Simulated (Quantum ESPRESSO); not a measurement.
## HgS under changes of volume

One of the cells (23.549 Å³/atom); the others are scaled copies at fixed shape and fractional positions:

```
CELL_PARAMETERS angstrom
4.14500 0.00000 0.00000
-2.07250 3.58968 0.00000
0.00000 0.00000 9.49600
ATOMIC_POSITIONS crystal
Hg 0.28020 0.28020 0.00000
Hg 0.00000 0.71980 0.33333
Hg 0.71980 0.00000 0.66667
S 0.51110 0.51110 0.50000
S 0.00000 0.48890 0.83333
S 0.48890 0.00000 0.16667
```

Measurements of this composition are mostly on another form, of space group No. 152.

```yaml
Program: Quantum ESPRESSO 7.5
Functional: LDA
Potentials_or_basis: GBRV 1.5 LDA
Cutoff: 612 eV
Density_cutoff: 4898 eV
k_mesh: 8 × 8 × 3
Occupations: fermi-dirac, width 0.05 eV
Spin: no spin polarisation
```

```tsv
volume (Å³/atom)	energy over the lowest point (meV/atom)	pressure (GPa)	gap on the mesh (eV)
22.136	?	?	?
22.607	1.80	1.4	1.42
23.078	0.00	-0.2	1.36
23.549	2.59	-1.6	1.30
24.020	9.02	-2.8	1.25
24.491	18.89	-3.9	1.20
24.962	31.79	-4.9	1.15
```

What does the run at 22.136 Å³/atom give?

Energy over the lowest point 8.55 meV/atom; pressure 3.2 GPa; gap on the mesh 1.49 eV.

Worked out: A Birch-Murnaghan fit of order 3 (a polynomial in V^(-2/3)) to the other rows has its minimum at 23.03 Å³/atom with B0 = V·E''(V) = 74 GPa and B' = 4.9 at fixed shape and positions, which overstates the stiffness. It gives 8.52 meV/atom at 22.136 Å³/atom, against the run's 8.55, and -dE/dV = 3.2 GPa, against 3.2. A straight line through the other rows of the gap, of slope -2.71 eV per unit of ln V, extrapolates to 1.47 eV, against the run's 1.49.

Energies are extrapolated to zero smearing.

Caveats: spin-orbit coupling is left out, which moves the levels of the heavy elements; an odd mesh through Γ misses points on the zone boundary, where band edges often lie.

Run times: 7 timed runs behind this (LDA single point; inputs of 6 atoms) needed 62 to 77 s of wall time each (median 71 s), on 2 MPI ranks of Arm Neoverse V2. Launch command: `OMP_NUM_THREADS=1 mpirun -n 2 pw.x -nk 2 -in pw.in > pw.out`. The hosts were shared with other jobs, which can slow a run.
